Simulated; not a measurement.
Set up this calculation, as the native input.

```yaml
Task: relaxation of cell and atoms
Functional: revPBE
Dispersion: D4
Potentials_or_basis: built-in PAW
Cutoff: "420 eV (not typed: the program's choice for these potentials)"
k_mesh: 7 × 7 × 4
Occupations: fermi-dirac, width 0.05 eV
Spin: no spin polarisation
```

ZrO2:

```
Zr O
1.0
     6.63501   -1.99278    0.00000
     6.63501    1.99278    0.00000
    -2.07637    0.00000    6.74435
Zr O
4 8
Direct
  0.89898 0.89898 0.78825
  0.80723 0.80723 0.21205
  0.19277 0.19277 0.78795
  0.10102 0.10102 0.21175
  0.94100 0.94100 0.12189
  0.35592 0.35592 0.79075
  0.87017 0.87017 0.49545
  0.73976 0.73976 0.85403
  0.26024 0.26024 0.14597
  0.12983 0.12983 0.50455
  0.64408 0.64408 0.20925
  0.05900 0.05900 0.87811
```

The cell comes from a database or a generator and needn't be the stable form of this composition.

One way to write it, as run:

input.yaml

```yaml
crystal:
  lattice:
    - [6.6350096902, -1.9927788869, 0.0]
    - [6.6350096902, 1.9927788869, 0.0]
    - [-2.0763673399, 0.0, 6.7443524632]
  atoms:
    - { symbol: Zr, position: [0.89897747, 0.89897747, 0.78825002] }
    - { symbol: Zr, position: [0.80723488, 0.80723488, 0.21204798] }
    - { symbol: Zr, position: [0.19276512, 0.19276512, 0.78795202] }
    - { symbol: Zr, position: [0.10102253, 0.10102253, 0.21174998] }
    - { symbol: O, position: [0.94100373, 0.94100373, 0.12188958] }
    - { symbol: O, position: [0.35592178, 0.35592178, 0.79074856] }
    - { symbol: O, position: [0.8701711, 0.8701711, 0.49545385] }
    - { symbol: O, position: [0.73976128, 0.73976128, 0.85403221] }
    - { symbol: O, position: [0.26023872, 0.26023872, 0.14596779] }
    - { symbol: O, position: [0.1298289, 0.1298289, 0.50454615] }
    - { symbol: O, position: [0.64407822, 0.64407822, 0.20925144] }
    - { symbol: O, position: [0.05899627, 0.05899627, 0.87811042] }
hamiltonian:
  xc: revpbe
  pseudopotentials: { kind: paw }
  dispersion: d4
kpoints:
  mp_grid: { grid: [7, 7, 4] }
scf:
  occupations: { method: fermi_dirac, width: 0.05 }
output:
  forces: true
  stress: true
  eigenvalues: true
relax:
  f_tol: 0.01
  max_steps: 40
  cell: { stress_tol: 0.05 }
```

Potentials or basis: built-in PAW.

Run with:

```sh
$ dft run input.yaml --threads 4 --pin off --max-ram 11264MiB --backend cpu --events-out ev --progress --plain --runs-dir out
```

It gave:

- Relaxed volume: 14.87 Å³/atom
- Relaxed cell: a = 6.922 Å, b = 6.922 Å, c = 7.074 Å, α = 106.41°, β = 106.41°, γ = 33.44°
- Space group after relaxing (to 0.05 Å): C2/m (No. 12)
- Energy gained by relaxing: 0.3 meV/atom
- Ionic steps: 5
- Pressure after relaxing: 0.0 GPa
- Largest force after relaxing: 0.007 eV/Å
- Band gap on the k mesh: 4.47 eV, indirect (least direct gap 4.67 eV)

Caveat: odd divisions of the mesh miss points on the zone boundary, where band edges often lie, so the gap on the mesh can be too wide; the plane-wave basis is chosen anew once the cell has moved, so the energies of steps on either side of that aren't comparable; the pressure holds a Pulay correction of +0.5 GPa for the finite cutoff; the PAW data sets come from PBE, with cores solved anew for the run's functional, which leaves a small shift of forces and pressure.

Run time: 3.8 min on 4 threads of Intel(R) Xeon(R) Processor @ 2.50GHz (Skylake/Cascade Lake) (shared host), peak memory 0.94 GiB.
